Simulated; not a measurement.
# LaTiO3 (Pm-3m): settings compared

One crystal, LaTiO3, is run at these levels: PBEsol, PBEsol+U; tasks: relaxation of cell and atoms.

All numbers are computed with an electronic-structure code; they aren't measurements. Logs are shortened: lines on timing, memory, paths and dates and some standing lists are left out, and cuts for length are marked.

**1. Starting point**

Symmetry: Pm-3m, No. 221, cubic system. The conventional cell has a = 3.920 Å, b = 3.920 Å, c = 3.920 Å, α = 90.00°, β = 90.00°, γ = 90.00°. La (site symmetry m-3m) has 12 O at 2.77 Å as nearest neighbours. Ti (site symmetry m-3m) has 6 O at 1.96 Å as nearest neighbours. O (site symmetry 4/mmm) has 2 Ti at 1.96 Å as nearest neighbours.

Measurements of this composition are mostly on another form, of space group No. 62.

**2. Relaxation of cell and atoms, PBEsol**

Contents of input.yaml:

```yaml
crystal:
  lattice:
    - [3.92, 0.0, 0.0]
    - [0.0, 3.92, 0.0]
    - [0.0, 0.0, 3.92]
  atoms:
    - { symbol: La, position: [0.0, 0.0, 0.0] }
    - { symbol: Ti, position: [0.5, 0.5, 0.5] }
    - { symbol: O, position: [0.5, 0.0, 0.5] }
    - { symbol: O, position: [0.0, 0.5, 0.5] }
    - { symbol: O, position: [0.5, 0.5, 0.0] }
hamiltonian:
  xc: pbesol
  pseudopotentials: { kind: paw }
kpoints:
  mp_grid: { grid: [7, 7, 7] }
scf:
  occupations: { method: fermi_dirac, width: 0.05 }
output:
  forces: true
  stress: true
  eigenvalues: true
relax:
  f_tol: 0.01
  max_steps: 40
  cell: { stress_tol: 0.05 }
```

Potentials or basis: built-in PAW.

Started as:

```console
$ dft run input.yaml --threads 2 --pin off --max-ram 5632MiB --backend cpu --events-out ev --progress --plain --runs-dir out
```

The program printed:

```text
Warning: RAYON_NUM_THREADS=2 ignored (pool sized by the plan → 2); use --threads N
Engine: dft, x86_64-unknown-linux-gnu
Pseudopotentials: kind: paw
Pseudopotential: La, paw, valence charge 11, recommended cutoff 420 eV (normal), La.paw
Pseudopotential: Ti, paw, valence charge 12, recommended cutoff 420 eV (normal), Ti.paw
Pseudopotential: O, paw, valence charge 6, recommended cutoff 420 eV (normal), O.paw
Functional definition: PBEsol
  exchange = pbesol_x
  correlation = pbesol_c
Crystal: 5 atoms, lattice volume = 60.236 Å³
Basis set: ecut = 420 eV, 1189 PW (Γ), exchange–correlation on 54×54×54 points (8 copies of the dense FFT grid, shifted against one another)
Bands: 26, of which v1, the nominal top of the filled ones, is band 21 counted from 1 (20 counted from 0)
Symmetry: 48 space group operations
Space group: Pm-3m (ITA 221), of the structure as read, at distance tolerance 3.9e-5 Å
k-points: 20 of 343
Non-local potential: La, projectors of the file, l = 0: 3, l = 1: 2, l = 2: 2, l = 3: 3
Non-local potential: Ti, projectors of the file, l = 0: 3, l = 1: 2, l = 2: 3, l = 3: 1
Non-local potential: O, projectors of the file, l = 0: 2, l = 1: 2, l = 2: 1
PAW form: soft (Blöchl's): semilocal exchange-correlation on the pseudo side does not see the compensation charge
PAW frozen core: La, regenerated for the run's functional, and the local potential with it (the file was generated under x = pbe(κ = 0.804, μ = 0.2195149727645171), c = pbe(β = 0.06672455060314922))
PAW frozen core: Ti, regenerated for the run's functional, and the local potential with it (the file was generated under x = pbe(κ = 0.804, μ = 0.2195149727645171), c = pbe(β = 0.06672455060314922))
PAW frozen core: O, regenerated for the run's functional, and the local potential with it (the file was generated under x = pbe(κ = 0.804, μ = 0.2195149727645171), c = pbe(β = 0.06672455060314922))
PAW one-centre angular grid: La, 590 points (default); XC on 64 Gauss nodes
PAW one-centre angular grid: Ti, 590 points (default); XC on 64 Gauss nodes
PAW one-centre angular grid: O, 110 points (default); XC on 64 Gauss nodes
Initial density: superposition of atomic densities (neutral atoms: chi_scale 0, normalization atom), corrected by the library's trained network
Initial wavefunctions: pseudopotential atomic-orbital guess
Functional: x = pbesol(κ = 0.804, μ = 0.12345679012345678), c = pbesol(β = 0.046)
SCF iter   1: F=—  HF=-10326.555863 eV  |F-HF|=—  |Δ(HF+E_count)|=         —  Δρ=1.95e-2  dr2=1.88e-1  ethr=1.77e-3  ⟨swp⟩=4.2  Hψ=2120  notcnv=0
preconditioner: auto → Kerker (q_TF=auto, 2.559 Å⁻¹)  [metal: Δε(μ)=0.082 eV  Ē_g=11.443 eV  σ=0.050 eV  W_gap=0.38  n_scr=18 (ndim 8)  ℏωp=26.6 eV  f_vac=0.000  D(μ)=1.48/eV (n_scr^D=6)]
SCF iter   2: F=—  HF=-10326.512403 eV  |F-HF|=—  |Δ(HF+E_count)|=   4.35e-2  Δρ=4.65e-3  dr2=9.61e-3  ethr=4.58e-4  ⟨swp⟩=2.2  Hψ=1048  notcnv=0
SCF iter   3: F=—  HF=-10326.510768 eV  |F-HF|=—  |Δ(HF+E_count)|=   1.63e-3  Δρ=1.83e-3  dr2=1.68e-3  ethr=2.34e-5  ⟨swp⟩=2.2  Hψ=980  notcnv=0
SCF iter   4: F=—  HF=-10326.510608 eV  |F-HF|=—  |Δ(HF+E_count)|=   1.60e-4  Δρ=9.54e-4  dr2=4.10e-4  ethr=4.09e-6  ⟨swp⟩=3.0  Hψ=969  notcnv=0
SCF iter   5: F=—  HF=-10326.510595 eV  |F-HF|=—  |Δ(HF+E_count)|=   1.35e-5  Δρ=2.74e-4  dr2=2.74e-5  ethr=1.00e-6  ⟨swp⟩=2.6  Hψ=956  notcnv=0
SCF iter   6: F=—  HF=-10326.510227 eV  |F-HF|=—  |Δ(HF+E_count)|=   3.67e-4  Δρ=4.98e-5  dr2=1.20e-6  ethr=6.69e-8  ⟨swp⟩=3.0  Hψ=994  notcnv=0
SCF iter   7: F=-10326.510228 eV  HF=-10326.510228 eV  |F-HF|=2.82e-8  |Δ(HF+E_count)|=   8.25e-7  Δρ=1.20e-5  dr2=9.60e-8  ethr=2.44e-10  ⟨swp⟩=4.1  Hψ=2383  notcnv=0
SCF 1 converged in 7 iterations: F = -10326.510228 eV  dr2 = 9.60e-8
relax step   1: F+E_penalty+E_count = -10326.51022823 eV  Δ(F+E_penalty+E_count) = +0.000e0 eV  max|allowed force component| = 1.572e-29 eV/Å  Δτ_max = 0.0000 Å  P = -2.171 GPa  Ω = 60.236 Å³  (7 SCF iters, dr2 threshold 1.00e-7 eV, accepted)
Crystal: 5 atoms, lattice volume = 59.570 Å³
Initial density: handed on by an earlier stage of this run
Initial wavefunctions: those handed on with the density
iter 1 solved again at ethr=1.70e-6 eV; its pass at ethr=3.10e-3 eV (dr2=6.95e-4 eV) is discarded
SCF iter   1: F=—  HF=-10326.517755 eV  |F-HF|=—  |Δ(HF+E_count)|=         —  Δρ=1.12e-3  dr2=5.59e-4  ethr=1.70e-6  ⟨swp⟩=2.1  Hψ=3487  notcnv=0
preconditioner: auto → Kerker (q_TF=auto, 2.564 Å⁻¹)  [metal: Δε(μ)=0.077 eV  Ē_g=11.594 eV  σ=0.050 eV  W_gap=0.36  n_scr=18 (ndim 8)  ℏωp=26.8 eV  f_vac=0.000  D(μ)=1.50/eV (n_scr^D=6)]
[... 30 lines left out ...]
SCF iter   1: F=—  HF=-10326.515062 eV  |F-HF|=—  |Δ(HF+E_count)|=         —  Δρ=4.57e-5  dr2=8.03e-7  ethr=2.32e-9  ⟨swp⟩=2.1  Hψ=3417  notcnv=0
preconditioner: auto → Kerker (q_TF=auto, 2.564 Å⁻¹)  [metal: Δε(μ)=0.077 eV  Ē_g=11.586 eV  σ=0.050 eV  W_gap=0.36  n_scr=18 (ndim 8)  ℏωp=26.8 eV  f_vac=0.000  D(μ)=1.52/eV (n_scr^D=6)]
SCF iter   2: F=—  HF=-10326.514702 eV  |F-HF|=—  |Δ(HF+E_count)|=   3.60e-4  Δρ=1.56e-5  dr2=1.53e-7  ethr=1.96e-9  ⟨swp⟩=2.5  Hψ=961  notcnv=0
SCF iter   3: F=—  HF=-10326.514702 eV  |F-HF|=—  |Δ(HF+E_count)|=   1.74e-8  Δρ=7.12e-6  dr2=2.14e-8  ethr=3.73e-10  ⟨swp⟩=2.1  Hψ=706  notcnv=0
SCF iter   4: F=-10326.514702 eV  HF=-10326.514702 eV  |F-HF|=2.22e-9  |Δ(HF+E_count)|=  1.89e-10  Δρ=3.30e-6  dr2=7.12e-9  ethr=3.41e-11  ⟨swp⟩=4.0  Hψ=1801  notcnv=0
SCF 5 converged in 4 iterations: F = -10326.514702 eV  dr2 = 7.12e-9
relax step   5: F+E_penalty+E_count = -10326.51470189 eV  Δ(F+E_penalty+E_count) = -9.226e-5 eV  max|allowed force component| = 1.162e-29 eV/Å  Δτ_max = 0.0000 Å  P = -0.001 GPa  Ω = 59.573 Å³  energy of the carried Pulay correction = +8.717e-5 eV  (4 SCF iters, dr2 threshold 1.40e-8 eV, accepted)
iter 1 solved again at ethr=7.01e-9 eV; its pass at ethr=3.10e-3 eV (dr2=2.88e-6 eV) is discarded
SCF iter   1: F=—  HF=-10326.515061 eV  |F-HF|=—  |Δ(HF+E_count)|=         —  Δρ=1.58e-5  dr2=6.74e-8  ethr=7.01e-9  ⟨swp⟩=4.5  Hψ=4174  notcnv=0
SCF iter   2: F=—  HF=-10326.514702 eV  |F-HF|=—  |Δ(HF+E_count)|=   3.59e-4  Δρ=1.17e-5  dr2=7.24e-8  ethr=1.64e-10  ⟨swp⟩=3.0  Hψ=1180  notcnv=0
SCF iter   3: F=—  HF=-10326.514702 eV  |F-HF|=—  |Δ(HF+E_count)|=   8.72e-9  Δρ=6.33e-6  dr2=1.46e-8  ethr=1.64e-10  ⟨swp⟩=2.0  Hψ=627  notcnv=0
SCF iter   4: F=—  HF=-10326.514702 eV  |F-HF|=—  |Δ(HF+E_count)|=  1.53e-10  Δρ=3.70e-6  dr2=4.70e-9  ethr=3.57e-11  ⟨swp⟩=1.0  Hψ=520  notcnv=0
SCF iter   5: F=—  HF=-10326.514702 eV  |F-HF|=—  |Δ(HF+E_count)|=  1.96e-10  Δρ=8.52e-7  dr2=3.55e-10  ethr=1.15e-11  ⟨swp⟩=2.0  Hψ=733  notcnv=0
SCF iter   6: F=-10326.514702 eV  HF=-10326.514702 eV  |F-HF|=2.00e-11  |Δ(HF+E_count)|=  2.18e-11  Δρ=4.19e-7  dr2=4.77e-11  ethr=1.00e-12  ⟨swp⟩=3.7  Hψ=2255  notcnv=0
SCF 6 converged in 6 iterations: F = -10326.514702 eV  dr2 = 4.77e-11
relax step   6: F+E_penalty+E_count = -10326.51470190 eV  Δ(F+E_penalty+E_count) = -2.328e-9 eV  max|allowed force component| = 2.906e-30 eV/Å  Δτ_max = 0.0000 Å  P = -0.002 GPa  Ω = 59.573 Å³  stress off target by 2.22e-3 GPa  SCF on the basis re-selected at this cell (its energy is not comparable with the rows above)  (6 SCF iters)
basis re-selected at this cell: Δ(F+E_penalty+E_count) = -2.328e-9 eV, ΔP = -0.001 GPa vs the last step (what re-selecting the basis moved, of the pressure what is left beyond the Pulay correction that the steps carried, after the strain that the cell walked since its last selection, with what the two solves' SCF thresholds leave and, on support functions, any second-order correction that the steps lacked; it is no measure of the basis error at this ecutwfc). This SCF's stress stands 2.22e-3 GPa from its target on what of the cell is left free (relax.cell.stress_tol is 5.00e-2 GPa) and its largest allowed force component is 2.91e-30 eV/Å (relax.f_tol is 1.00e-2 eV/Å): within both
SCF converged after 6 iterations
Free energy (F): -10326.514702 eV
Harris-Foulkes:  -10326.514702 eV  (|F-HF|=2.00e-11)
Internal energy: -10326.502645 eV  (E = F + TS)
E sigma→0 (E₀):  -10326.508674 eV
Entropy (-TS):   -0.012057 eV (-2.411 meV/atom)
Fermi energy:    15.442420 eV
--- Per-component energies (eV) ---
  E_band       = -87.017305
  E_kinetic    = 993.275954
  E_local      = -2026.570452  (includes V_loc(G=0)·N_el)
  E_nonlocal   = 251.383439
  E_hartree    = 795.946895
  E_xc         = -456.667964
  E_vxc        = -553.482046  (∫ρ·V_xc dr)
  E_paw        = -6809.422922  (= ΣΔE_a)
  E_vpaw       = -343.525582  (= ΣTr[D̂ρ^β])
  E_aug_tail   = 0.007524  (compensation charges beyond the density's cutoff)
  E_ewald      = -3074.869876
  E_core_change = 0.414757  (= ΣΔE_core)
  E_smearing   = -0.012057  (= −TS)
  E_closure    = 0.000000  (closes the sum)
  Σ components = -10326.514702   (vs F -10326.514702, Δ=0.00e0)
--- Forces (eV/Å), atoms counted from 1 ---
  atom   1  La     0.00000000     0.00000000     0.00000000
  atom   2  Ti     0.00000000     0.00000000     0.00000000
  atom   3  O     -0.00000000    -0.00000000     0.00000000
  atom   4  O      0.00000000    -0.00000000     0.00000000
  atom   5  O      0.00000000    -0.00000000     0.00000000
  max |Σ_I F_I| component: 7.76e-30 eV/Å
--- Stress (GPa, compression-positive) ---
       -0.002222      -0.000000       0.000000
       -0.000000      -0.002222       0.000000
        0.000000       0.000000      -0.002222
  P = ⅓ Tr σ = -0.0022 GPa (-0.022 kbar)
--- Band table (eV; the first three rows and the last of 20) ---
  k-point 0: bands = ["-42.3687", "-18.8550", "-18.8550", "-18.8550", "-18.4484", "-5.3041", "-4.4014", "-4.4014", "-2.0336", "-2.0336", "-2.0336", "9.3129", "9.3129", "9.3129", "10.3578", "10.3578", "10.3578", "11.7176", "11.7176", "11.7176", "14.6256", "14.6256", "14.6256", "15.2018", "15.2018", "16.5586"]
  k-point 1: bands = ["-42.3684", "-18.8889", "-18.8541", "-18.8541", "-18.4201", "-5.3687", "-4.4058", "-4.3921", "-2.0156", "-2.0156", "-1.8411", "9.0744", "9.2448", "9.2448", "10.1121", "10.1484", "10.1484", "11.1450", "11.6015", "11.6015", "14.6667", "15.0594", "15.0594", "15.4883", "15.5791", "16.6017"]
  k-point 2: bands = ["-42.3677", "-18.9554", "-18.8523", "-18.8523", "-18.3654", "-5.6002", "-4.3710", "-4.2475", "-1.9745", "-1.9745", "-1.4779", "8.5410", "9.0358", "9.0358", "9.6495", "9.8205", "9.8205", "10.1355", "11.3975", "11.3975", "14.7609", "15.8999", "15.8999", "16.0137", "16.2432", "16.7312"]
  k-point 19: bands = ["-42.3640", "-18.9392", "-18.9384", "-18.9384", "-18.2921", "-4.2672", "-4.0937", "-4.0937", "-2.4772", "-2.4772", "-2.3066", "7.5448", "8.3686", "8.3686", "8.5580", "8.7305", "8.7305", "11.4844", "11.4844", "11.5813", "16.3309", "16.3309", "16.3758", "16.6294", "16.7577", "16.7577"]
--- Relaxed structure (4 steps of the walk, 4 accepted, 2 SCFs on fresh bases) ---
  F+E_penalty+E_count = -10326.51470190 eV   max|allowed force component| = 2.906e-30 eV/Å   (the final SCF, on the basis selected at the relaxed cell)
  cell:  # Å, volume = 59.5729 Å³
    - [3.905557483023486, -6.219148778750448e-35, 7.824090399073145e-35]
    - [-6.219148778750448e-35, 3.905557483023486, 1.6049416203226965e-35]
    - [7.824090399073145e-35, 1.6049416203226965e-35, 3.905557483023486]
  atoms:
    - { symbol: La, position: [3.275391061879749e-36, -7.676697802256567e-38, 2.5588992670952047e-37] }
    - { symbol: Ti, position: [0.5, 0.5, 0.5] }
    - { symbol: O, position: [0.5, 1.7912294869542458e-37, 0.5] }
    - { symbol: O, position: [-1.3306276188732814e-36, 0.5, 0.5] }
    - { symbol: O, position: [0.5, 0.5, -6.397248167796083e-38] }
```

It took 4.6 s on 2 threads of Intel Xeon 6975P-C (Granite Rapids), shared host; peak memory 0.41 GiB.

Results:

```yaml
Free_energy: -10326.5147 eV
Relaxed_volume: 11.91 Å³/atom
Relaxed_cell: a = 3.906 Å, b = 3.906 Å, c = 3.906 Å, α = 90.00°, β = 90.00°, γ = 90.00°
Space_group_after_relaxing_to_0.05_Å: Pm-3m (No. 221)
Energy_gained_by_relaxing: 0.9 meV/atom
Ionic_steps: 6
Pressure_after_relaxing: 0.0 GPa
Band_gap_on_the_k_mesh: none (metal or under the smearing width)
```

Step by step:
| step | energy change (eV) | largest force (eV/Å) | volume (Å³) |
| --- | --- | --- | --- |
| 1 | 0.0000 | 0.0000 | 60.24 |
| 2 | -0.0071 | 0.0000 | 59.57 |
| 3 | -0.0070 | 0.0000 | 59.59 |
| 4 | -0.0044 | 0.0000 | 59.59 |
| 5 | -0.0045 | 0.0000 | 59.57 |
| 6 | -0.0045 | 0.0000 | 59.57 |

Final structure:
```xyz
5
Lattice="3.9056 0.0000 0.0000 0.0000 3.9056 0.0000 0.0000 0.0000 3.9056" Properties=species:S:1:pos:R:3 pbc="T T T"
La    0.0000    0.0000    0.0000
Ti    1.9528    1.9528    1.9528
O     1.9528    0.0000    1.9528
O     0.0000    1.9528    1.9528
O     1.9528    1.9528    0.0000
```

Levels at points of the mesh, in eV from the Fermi level:
```
           k point  band 16  band 17  band 18  band 19  band 20  band 21  band 22  band 23  band 24  band 25
(0.00, 0.00, 0.00)    -5.08    -5.08    -3.72    -3.72    -3.72    -0.82    -0.82    -0.82    -0.24    -0.24
```

Caveat: the plane-wave basis is chosen anew once the cell has moved, so the energies of steps on either side of that aren't comparable; the pressure holds a Pulay correction of +0.6 GPa for the finite cutoff; an odd number of electrons without spin polarisation forces a metal; a magnetic or distorted state may lie lower; semilocal functionals often make such compounds metallic where correlation or magnetic order opens a gap, which also shifts bond lengths; the PAW data sets come from PBE, with cores solved anew for the run's functional, which leaves a small shift of forces and pressure.

(Part 1 of 2 ends here.)
